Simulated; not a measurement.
Crystal: VO2.

```xyz
12
Lattice="5.4365 0.0000 0.0000 0.0000 4.5050 0.0000 -2.0368 0.0000 5.0376" Properties=species:S:1:pos:R:3 pbc="T T T"
V     0.8552    0.0190    1.2351
V     3.5629    2.2715    1.2837
V     2.5445    4.4860    3.8025
V    -0.1632    2.2335    3.7540
O     1.9734    1.3453    0.5085
O     2.4447    3.5978    2.0103
O     1.4263    3.1596    4.5291
O     0.9550    0.9072    3.0274
O    -1.2905    3.5964    4.5386
O     3.6718    1.3439    3.0178
O     4.6902    0.9086    0.4990
O    -0.2721    3.1611    2.0198
```

The cell is a database's computed one.

| Property | Result |
| --- | --- |
| Program | unnamed code |
| Task | relaxation of cell and atoms |
| Functional | RPBE |
| Dispersion | D4 |
| Potentials or basis | built-in PAW |
| Cutoff | 420 eV (not typed: the program's choice for these potentials) |
| k mesh | 5 × 6 × 5 |
| Occupations | fermi-dirac, width 0.05 eV |
| Spin | collinear spin, ferromagnetic start |
| Starting moments | [2.0, 2.0, 2.0, 2.0, 0.0, 0.0, 0.0, 0.0, 0.0, 0.0, 0.0, 0.0] μB |

At the start: volume 10.28 Å³/atom.

Problem. How do energy, volume and symmetry change on relaxing?

Solution. It ends after 16 steps and the volume is 9.74 Å³/atom (-5.3 %); space group P2_1/c (No. 14, to 0.05 Å); moment 4.00 μB per cell.

The path:
| step | energy change (eV) | largest force (eV/Å) | volume (Å³) |
| --- | --- | --- | --- |
| 1 | 0.0000 | 0.2648 | 123.38 |
| 2 | -0.5257 | 0.4861 | 119.40 |
| 3 | -0.6652 | 0.1344 | 115.40 |
| 4 | -0.6819 | 0.0811 | 116.72 |
| 5 | -0.6826 | 0.0249 | 116.91 |
| 6 | -0.6828 | 0.0154 | 116.91 |
| 7 | -0.6829 | 0.0131 | 116.91 |
| 8 | -0.6830 | 0.0110 | 116.93 |
| 9 | -0.6831 | 0.0213 | 116.94 |
| 10 | -0.6837 | 0.0345 | 116.93 |
| 11 | -0.6838 | 0.0543 | 116.98 |
| 12 | -0.6845 | 0.0098 | 116.98 |
| 13 | -0.6709 | 0.0097 | 116.98 |
| 14 | -0.6717 | 0.0135 | 116.87 |
| 15 | -0.6717 | 0.0034 | 116.88 |
| 16 | -0.6712 | 0.0034 | 116.88 |

Final structure:
```
V O
1.0
     5.34386    0.00000   -0.18964
     0.00000    4.54215    0.00000
    -2.17783    0.00000    4.89257
V O
4 8
Cartesian
  0.8099 0.0245 1.1015
  3.4450 2.2956 1.1551
  2.3561 4.5176 3.6014
  -0.2790 2.2465 3.5478
  1.9255 1.3728 0.4024
  2.3295 3.6439 1.8542
  1.2406 3.1693 4.3005
  0.8366 0.8982 2.8487
  -1.4071 3.6179 4.3662
  3.4843 1.3468 2.7830
  4.5732 0.9243 0.3367
  -0.3182 3.1954 1.9199
```

Caveat: the plane-wave basis is chosen anew once the cell has moved, so the energies of steps on either side of that aren't comparable; the pressure holds a Pulay correction of +0.8 GPa for the finite cutoff; the PAW data sets come from PBE, with cores solved anew for the run's functional, which leaves a small shift of forces and pressure.

Time and hardware: the RPBE+D4 cell relaxation behind this (12 atoms in its input) took 12 min (wall time) on 4 threads of Intel Xeon at 2.5 GHz (Skylake/Cascade Lake), with a peak memory of 1 GiB. The command was `dft run input.yaml --threads 4 --pin off --max-ram 11264MiB --backend cpu --events-out ev --progress --plain --runs-dir out`. The host was shared, so the time is rough. The program was a development build.
